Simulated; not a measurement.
Debugging cell relaxations under several functionals of BaFeO₃, space group Pm-3m (the Python package of the program (0.2.0)).

Script `lattice_bafeo3.py`:
```python
"""How the lattice of BaFeO3 depends on the functional."""

import dft as az
import numpy as np

def edges_and_angles(cell):
    cell = np.asarray(cell)
    a, b, c = np.linalg.norm(cell, axis=1)
    cosines = cell[1] @ cell[2] / (b * c), cell[0] @ cell[2] / (a * c), cell[0] @ cell[1] / (a * b)
    return (a, b, c, *np.degrees(np.arccos(cosines)))

lattice = az.Lattice.of(
    (4.02, 0.0, 0.0),
    (0.0, 4.02, 0.0),
    (0.0, 0.0, 4.02),
)
sites = [
    ("Ba", (0.0, 0.0, 0.0)),
    ("Fe", (0.5, 0.5, 0.5)),
    ("O", (0.5, 0.5, 0.0)),
    ("O", (0.0, 0.5, 0.5)),
    ("O", (0.5, 0.0, 0.5)),
]
structure = az.Crystal(lattice=lattice)
for symbol, position in sites:
    structure = structure.atom(symbol, position)
structure = structure.moments(Fe=4.5)

setup = (
    structure.calculation()
    .basis(18 * az.Ha)
    .kpoints(5)
    .occupations("Fermi-Dirac", width=150 * az.meV)
    .spin("collinear")
    .relax(cell=True, max_steps=30, fix_cell=["lengths"])
)

levels = [("blyp", "d3bj"), ("pbesol", "none"), ("pbesol", "d3bj")]
print("level            a       b       c    alpha   beta  gamma  V/atom  steps")
for name, dispersion in levels:
    seen = []
    run = setup.functional(name, dispersion=dispersion).session().plan()
    res = run.execute(on_event=lambda e: seen.append(e) if e["event"] == "relax_step" else None)
    cell = res.lattice.cell_ang
    label = name if dispersion == "none" else f"{name}+{dispersion}"
    print("{:13s} {:7.4f} {:7.4f} {:7.4f} {:6.2f} {:6.2f} {:6.2f}".format(label, *edges_and_angles(cell)), f"{abs(np.linalg.det(cell)) / len(res.lattice.sites):7.3f} {len(seen):5d}")
```

```console
$ python lattice_bafeo3.py
Traceback (most recent call last):
  File "lattice_bafeo3.py", line 35, in <module>
    .relax(cell=True, max_steps=30, fix_cell=["lengths"])
     ~~~~~^^^^^^^^^^^^^^^^^^^^^^^^^^^^^^^^^^^^^^^^^^^^^^^
  ...
dft.errors.InputError: .relax(fix_cell[0]='lengths'): not one of a, b, c, alpha, beta, gamma, b/a, c/a, c/b, volume, angles, shape  [relax.cell.fix[]]
```
(Library frames cut from the traceback.)

Why does it end like this?

The fault: unknown cell word. The correction:

```diff
--- before
+++ after
@@ -34,3 +34,3 @@
     .spin("collinear")
-    .relax(cell=True, max_steps=30, fix_cell=["lengths"])
+    .relax(cell=True, max_steps=30)
 )
```

With that change:

`python lattice_bafeo3.py` gives:
```text
level            a       b       c    alpha   beta  gamma  V/atom  steps
DeckWarning: where an SCF of this run starts from atoms to list the orders of its open shells, Fe (site 1, from 0) starts with 4.00 μB on its 3d shell, in the place of the 4.50 μB that the deck gives it: its open shells can hold no more by Hund's first rule. To start from spheres of the given moment, type scf.initial_density.shell_occupations: []
blyp+d3bj      3.9446  3.9446  3.9446  90.00  90.00  90.00  12.276     5
pbesol         3.8819  3.8819  3.8819  90.00  90.00  90.00  11.699     7
pbesol+d3bj    3.8565  3.8565  3.8565  90.00  90.00  90.00  11.471     6
```
(Warnings from the package without file and line.)

The magnetic order follows from the starting moments and needn't be the lowest. Forces vanish by symmetry, so the ions can't move, and the end may be a saddle. BLYP and dispersion corrections can be off by several per cent in the lattices of metals, and by several GPa in the pressure at a fixed cell. The mesh is modest for a metal, so energies can be off by several to tens of meV an atom and pressures by half a GPa or more; differences at equal mesh fare better. With one magnetic atom the cell can hold only ferromagnetic order. Of the deposited cell: the entry's cell lengths or inner coordinates differ somewhat from later room-temperature determinations. Without a Hubbard U or exact exchange, semilocal functionals often make such 3d compounds metallic or too weakly gapped. The structure is a deposited one; some such entries were measured under pressure or heat, so a shift against it needn't be the functional's error alone. Hardware and time: 82 s on 1 thread of Arm Neoverse V1, with other jobs on the host, peak memory 0.48 GiB.
